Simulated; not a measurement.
## Energy ranking of SiMo₃ structures

Computed with an electronic-structure code, DFT r2SCAN, scalar-relativistic, plane waves, PAW. All cells share a 500 eV cutoff and Γ-centred k meshes spaced at most 0.3 Å⁻¹ (0.19 for metals, 2π included).

These are static lattice energies at zero pressure. Larger cells and other orderings weren't all tried, so the list isn't exhaustive. The k mesh leaves about 4 meV/atom of noise in metals. No run is spin-polarised.

| # | started from | space group | atoms | V (Å³/atom) | ΔE (meV/atom) | gap on mesh (eV) |
| --- | --- | --- | --- | --- | --- | --- |
| 1 | database cell | Pm-3n (No. 223) | 8 | 14.6 | 0 | 0.00 |
| 2 | Cu3Au (L1_2) type | Pm-3m (No. 221) | 4 | 14.8 | 372 | 0.00 |
| 3 | Li3N type | P6/mmm (No. 191) | 4 | 19.0 | 1440 | 0.00 |
| 4 | ReO3 type | Pm-3m (No. 221) | 4 | 23.0 | 2543 | 0.00 |

The lowest structure: Space group Pm-3n (No. 223), cubic, a = 4.885 Å. Si has 12 Mo at 2.73 Å; Mo has 2 Mo at 2.44 Å, 4 Si at 2.73 Å and 8 Mo at 2.99 Å. Its energy against the elements is -0.33 eV/atom. The zero of energy is the lowest elemental structures computed at the same level; no fitted shifts are applied.

```xyz
8
Lattice="4.8850 0.0000 0.0000 0.0000 4.8850 0.0000 0.0000 0.0000 4.8850" Properties=species:S:1:pos:R:3 pbc="T T T"
Si    2.4425    2.4425    2.4425
Si    0.0000    0.0000    0.0000
Mo    0.0000    2.4425    1.2212
Mo    0.0000    2.4425    3.6637
Mo    2.4425    3.6637    0.0000
Mo    2.4425    1.2212    0.0000
Mo    3.6637    0.0000    2.4425
Mo    1.2212    0.0000    2.4425
```

The second: Space group Pm-3m (No. 221), cubic, a = 3.901 Å. Si has 12 Mo at 2.76 Å; around Mo lie 4 Si at 2.76 Å and 8 Mo at 2.76 Å.

Cost: 8 of the runs behind this took 3 to 94 s of wall time each (median 49 s), on one thread of Arm Neoverse V2 (where recorded). Launch command of the longest: `dft run input.yaml --threads 1 --pin off --max-ram 3072MiB --backend cpu --events-out ev --progress --plain --runs-dir out`. Some hosts were shared with other jobs. The program was a development build.
